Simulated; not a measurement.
# HgPS3: a short molecular-dynamics run, part 2 of 2

What does HgPS3 do over 40 steps of 3 fs under a Langevin thermostat and barostat at 100 K and 0 GPa? The cell is a database structure of 10 atoms, taken as it stands, without a relaxation.

DFT PBE, plane waves, PAW, scalar-relativistic, no spin polarisation. The steps go on from the part before.

### Step 4. Frames and traces

The trajectory, every 2 steps (energies from step 0); msd is the mean square displacement from the start, the centre of mass held:

| time (fs) | T (K) | potential energy change (meV/atom) | conserved energy change (meV/atom) | volume (Å³/atom) | pressure (GPa) | msd S (Å²) | msd P (Å²) | msd Hg (Å²) |
| --- | --- | --- | --- | --- | --- | --- | --- | --- |
| 0.0 | 90 | 0.0 | 0.00 | 22.84 | 1.6 | 0.000 | 0.000 | 0.000 |
| 6.0 | 55 | 1.0 | 0.03 | 22.87 | 1.5 | 0.000 | 0.000 | 0.000 |
| 12.0 | 56 | 2.1 | 0.03 | 22.94 | 1.2 | 0.001 | 0.000 | 0.000 |
| 18.0 | 51 | 2.4 | 0.03 | 23.01 | 1.0 | 0.002 | 0.000 | 0.000 |
| 24.0 | 52 | 2.3 | 0.03 | 23.08 | 0.8 | 0.002 | 0.001 | 0.000 |
| 30.0 | 49 | 1.9 | 0.02 | 23.16 | 0.6 | 0.003 | 0.002 | 0.000 |
| 36.0 | 60 | 1.9 | 0.01 | 23.24 | 0.4 | 0.003 | 0.004 | 0.001 |
| 42.0 | 53 | 2.8 | 0.02 | 23.32 | 0.3 | 0.004 | 0.005 | 0.001 |
| 48.0 | 58 | 3.8 | 0.03 | 23.42 | 0.3 | 0.004 | 0.006 | 0.001 |
| 54.0 | 72 | 4.2 | 0.02 | 23.52 | 0.4 | 0.005 | 0.005 | 0.001 |
| 60.0 | 77 | 3.4 | 0.02 | 23.61 | 0.5 | 0.007 | 0.004 | 0.002 |
| 66.0 | 80 | 2.4 | 0.00 | 23.68 | 0.5 | 0.008 | 0.002 | 0.002 |
| 72.0 | 85 | 1.1 | 0.01 | 23.73 | 0.6 | 0.009 | 0.002 | 0.003 |
| 78.0 | 75 | 0.0 | 0.02 | 23.80 | 0.5 | 0.009 | 0.003 | 0.003 |
| 84.0 | 91 | -1.0 | 0.00 | 23.87 | 0.5 | 0.009 | 0.004 | 0.003 |
| 90.0 | 103 | -2.0 | 0.00 | 23.93 | 0.4 | 0.009 | 0.006 | 0.004 |
| 96.0 | 115 | -2.5 | -0.02 | 23.99 | 0.5 | 0.009 | 0.007 | 0.004 |
| 102.0 | 111 | -1.8 | -0.01 | 24.05 | 0.5 | 0.010 | 0.008 | 0.005 |
| 108.0 | 110 | -0.5 | -0.02 | 24.15 | 0.3 | 0.012 | 0.009 | 0.005 |
| 114.0 | 109 | 1.1 | 0.01 | 24.27 | 0.2 | 0.014 | 0.009 | 0.005 |
| 120.0 | 103 | 2.2 | 0.01 | 24.36 | 0.1 | 0.016 | 0.009 | 0.005 |

time (fs), T (K) and a bar:
```
      0.0         90 #################
      6.0         55 ###
      9.0         56 ###
     15.0         47 
     21.0         49 #
     27.0         54 ###
     30.0         49 
     36.0         60 #####
     42.0         53 ##
     48.0         58 ####
     51.0         69 #########
     57.0         86 ################
     63.0         73 ###########
     69.0         81 #############
     72.0         85 ###############
     78.0         75 ###########
     84.0         91 ##################
     90.0        103 #######################
     93.0        102 ######################
     99.0        121 ##############################
    105.0        114 ###########################
    111.0        112 ##########################
    114.0        109 #########################
    120.0        103 ######################
```

### Step 5. Frames from the trajectory

Extended XYZ, with forces in eV/Å:

```xyz
10
Lattice="6.297 0.000 0.000 -3.072 5.508 0.000 -1.941 -1.972 6.623" Properties=species:S:1:pos:R:3:forces:R:3 pbc="T T T" time_fs=15.0 T=47 dE=0.0233
S    -0.918    1.474    1.230    0.346    0.009    0.261
S     2.173    2.073    5.378   -0.083   -0.151   -0.142
S    -0.411   -0.068    4.873    0.381    0.051    0.121
S     1.670    3.546    1.768   -0.052    0.444   -0.210
S     2.192    0.185    1.838   -0.165    0.263    0.203
S    -0.909    3.347    4.782    0.158   -0.427   -0.214
P     0.869    1.745    2.194   -0.255   -0.603   -0.059
P     0.403    1.761    4.437   -0.173    0.379    0.028
Hg    3.509    0.088    4.376   -0.407    0.044   -0.084
Hg   -2.213    3.453    2.240    0.249   -0.009    0.096
10
Lattice="6.314 0.000 0.000 -3.080 5.523 0.000 -1.946 -1.977 6.640" Properties=species:S:1:pos:R:3:forces:R:3 pbc="T T T" time_fs=30.0 T=49 dE=0.0187
S    -0.900    1.459    1.217   -0.029   -0.014    0.158
S     2.154    2.055    5.404    0.234   -0.063   -0.024
S    -0.399   -0.090    4.891    0.195    0.262    0.072
S     1.668    3.541    1.776   -0.063   -0.022   -0.084
S     2.200    0.172    1.837   -0.100    0.166    0.217
S    -0.908    3.365    4.805    0.177   -0.576   -0.281
P     0.856    1.701    2.189    0.179    0.152    0.242
P     0.399    1.766    4.468   -0.441    0.130   -0.317
Hg    3.522    0.096    4.389   -0.266    0.015   -0.067
Hg   -2.211    3.458    2.239    0.114   -0.051    0.084
10
Lattice="6.333 0.000 0.000 -3.090 5.540 0.000 -1.952 -1.983 6.661" Properties=species:S:1:pos:R:3:forces:R:3 pbc="T T T" time_fs=45.0 T=59 dE=0.0336
S    -0.885    1.441    1.208   -0.144    0.032    0.199
S     2.151    2.039    5.446    0.053   -0.089   -0.236
S    -0.369   -0.099    4.917   -0.184    0.285   -0.022
S     1.649    3.534    1.775    0.181   -0.180    0.011
S     2.201    0.178    1.851    0.290   -0.301    0.103
S    -0.890    3.353    4.823   -0.121   -0.256   -0.251
P     0.869    1.665    2.186   -0.216    0.895    0.459
P     0.378    1.775    4.482    0.250   -0.293   -0.315
Hg    3.530    0.105    4.406   -0.044    0.040    0.043
Hg   -2.210    3.465    2.243   -0.064   -0.133    0.010
10
Lattice="6.355 0.000 0.000 -3.100 5.559 0.000 -1.959 -1.990 6.683" Properties=species:S:1:pos:R:3:forces:R:3 pbc="T T T" time_fs=60.0 T=77 dE=0.0337
S    -0.875    1.422    1.215   -0.113    0.153    0.304
S     2.145    1.992    5.480    0.160    0.105   -0.155
S    -0.349   -0.095    4.931   -0.458    0.150   -0.076
S     1.645    3.509    1.789    0.431    0.386   -0.125
S     2.207    0.172    1.872    0.196   -0.260    0.145
S    -0.875    3.322    4.823   -0.372    0.203   -0.110
P     0.878    1.681    2.204   -0.396    0.151    0.450
P     0.382    1.780    4.492    0.413   -0.717   -0.419
Hg    3.538    0.113    4.434    0.135   -0.041    0.022
Hg   -2.220    3.468    2.247    0.006   -0.131   -0.034
10
Lattice="6.369 0.000 0.000 -3.107 5.571 0.000 -1.963 -1.994 6.698" Properties=species:S:1:pos:R:3:forces:R:3 pbc="T T T" time_fs=75.0 T=82 dE=0.0051
S    -0.864    1.409    1.230   -0.070    0.214    0.339
S     2.135    1.945    5.487    0.457    0.313    0.117
S    -0.365   -0.099    4.932   -0.380   -0.053   -0.085
S     1.670    3.496    1.793    0.308    0.472   -0.140
S     2.223    0.149    1.889   -0.082    0.056    0.216
S    -0.882    3.296    4.812    0.032   -0.035   -0.187
P     0.880    1.691    2.228   -0.063   -0.438    0.020
P     0.414    1.742    4.478   -0.517   -0.171   -0.232
Hg    3.543    0.122    4.455    0.148   -0.241   -0.087
Hg   -2.231    3.472    2.253    0.167   -0.117    0.038
10
Lattice="6.384 0.000 0.000 -3.115 5.584 0.000 -1.968 -1.999 6.714" Properties=species:S:1:pos:R:3:forces:R:3 pbc="T T T" time_fs=90.0 T=103 dE=-0.0196
S    -0.861    1.422    1.278   -0.268    0.087    0.046
S     2.136    1.934    5.498    0.228    0.205    0.006
S    -0.406   -0.114    4.942   -0.097   -0.229   -0.045
S     1.721    3.502    1.775   -0.194   -0.134    0.070
S     2.219    0.140    1.898   -0.004    0.006    0.198
S    -0.890    3.269    4.801    0.235   -0.123   -0.208
P     0.880    1.675    2.244    0.482    0.153   -0.144
P     0.416    1.694    4.472   -0.573    0.413    0.072
Hg    3.552    0.128    4.474   -0.045   -0.281   -0.129
Hg   -2.238    3.475    2.266    0.235   -0.097    0.135
10
Lattice="6.398 0.000 0.000 -3.122 5.597 0.000 -1.972 -2.003 6.729" Properties=species:S:1:pos:R:3:forces:R:3 pbc="T T T" time_fs=105.0 T=114 dE=-0.0116
S    -0.876    1.442    1.351   -0.098   -0.075   -0.198
S     2.174    1.940    5.505   -0.534    0.032   -0.273
S    -0.443   -0.139    4.941    0.299   -0.118   -0.008
S     1.746    3.503    1.757   -0.273   -0.337    0.146
S     2.211    0.129    1.914    0.313   -0.243    0.040
S    -0.888    3.244    4.764    0.045    0.204    0.086
P     0.917    1.659    2.244   -0.032    0.649    0.137
P     0.392    1.680    4.483    0.368    0.195    0.083
Hg    3.566    0.135    4.489   -0.223   -0.196   -0.109
Hg   -2.239    3.475    2.286    0.137   -0.111    0.098
10
Lattice="6.422 0.000 0.000 -3.133 5.617 0.000 -1.979 -2.011 6.754" Properties=species:S:1:pos:R:3:forces:R:3 pbc="T T T" time_fs=120.0 T=103 dE=0.0225
S    -0.902    1.455    1.417    0.310   -0.219   -0.309
S     2.195    1.952    5.493   -0.673    0.019   -0.156
S    -0.455   -0.165    4.941    0.446    0.133   -0.037
S     1.739    3.490    1.740    0.122    0.045    0.069
S     2.234    0.105    1.948    0.052    0.070   -0.033
S    -0.871    3.248    4.723   -0.003    0.237    0.379
P     0.953    1.681    2.246   -0.541   -0.106    0.273
P     0.395    1.672    4.490    0.506    0.029   -0.084
Hg    3.579    0.134    4.517   -0.194   -0.179   -0.114
Hg   -2.240    3.479    2.306   -0.026   -0.028    0.013
```

### Step 6. Results

What follows sums up all 2 parts. Changes of volume or cell count from the first structure of part 1.

| quantity | value |
| --- | --- |
| length | 40 steps of 3 fs |
| temperature, first and last step | 90 and 103 K |
| temperature, second half | mean 96 K, from 72 to 121 K |
| potential energy, second half | +0 meV/atom from the start |
| largest change of the conserved energy | 0.04 meV/atom |
| volume, first and last step | 22.84 and 24.36 Å³/atom |
| mean square displacement, second half | S 0.010, P 0.006, Hg 0.004 Å² |

In words: Against a set 100 K the second half averages 96 K, going from 77 to 103 K over that half. The conserved energy strays from its start by at most 0.04 meV/atom, 0.4 % of the mean kinetic energy, so a step of 3 fs is short enough over this time. The farthest move is 0.18 Å, against a mean nearest distance of 2.0 Å at the start: no atom has changed site so far. The volume changes by +6.6 % from first to last step, and is still moving at the end, so it is no equilibrium value. 120 fs on 10 atoms is far too short and small for converged averages. The k-mesh is coarse.

Run time: the run behind this (10 atoms in its input) took 5.2 min of wall time on 2 threads of Arm Neoverse N1. The command was `dft run input.yaml --threads 2 --pin off --max-ram 2560MiB --backend cpu --events-out ev --progress --plain --runs-dir out`. The host was shared, and the program was a development build.
